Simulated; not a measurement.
**Straining HRh**

Level of theory: DFT PBEsol, scalar-relativistic, plane waves, PAW. (420 eV cutoff, 14×14×10 k-mesh, Gaussian smearing of 0.10 eV, no spin polarisation)

The relaxed crystal:

```
CELL_PARAMETERS angstrom
1.99485 1.99485 0.00000
-1.99485 1.99485 0.00000
0.00000 0.00000 3.98970
ATOMIC_POSITIONS crystal
H 0.50000 0.50000 0.00000
H 0.00000 0.00000 0.50000
Rh 0.00000 0.00000 0.00000
Rh 0.50000 0.50000 0.50000
```

Deformation: all cell vectors scaled alike, the atoms relaxed, all within the symmetry that the strain leaves. Energies are extrapolated to zero smearing. On this cell's mesh the reference holds a stress of up to 0.19 GPa.

```csv
strain (%),ΔE (meV/atom),a (Å),b (Å),c (Å)
-4.5,138.7,2.694,2.694,3.810
-3.0,58.0,2.737,2.737,3.870
-1.5,13.6,2.779,2.779,3.930
+0.0,0.0,2.821,2.821,3.990
+1.5,12.5,2.863,2.863,4.050
+3.0,47.0,2.906,2.906,4.109
+4.5,99.8,2.948,2.948,4.169
```

Q: What stiffness (1/V) d²E/dε² at zero strain does a cubic fit over all points give?

A: A cubic fit gives (1/V) d²E/dε² = 2380 GPa at zero strain (nine times the bulk modulus at fixed shape).

Cost: 7 of the runs behind this (PBEsol single point; inputs of 4 atoms) needed 7.2 to 7.9 s of wall time each (median 7.5 s), on one thread (processor not recorded). The program was a development build.
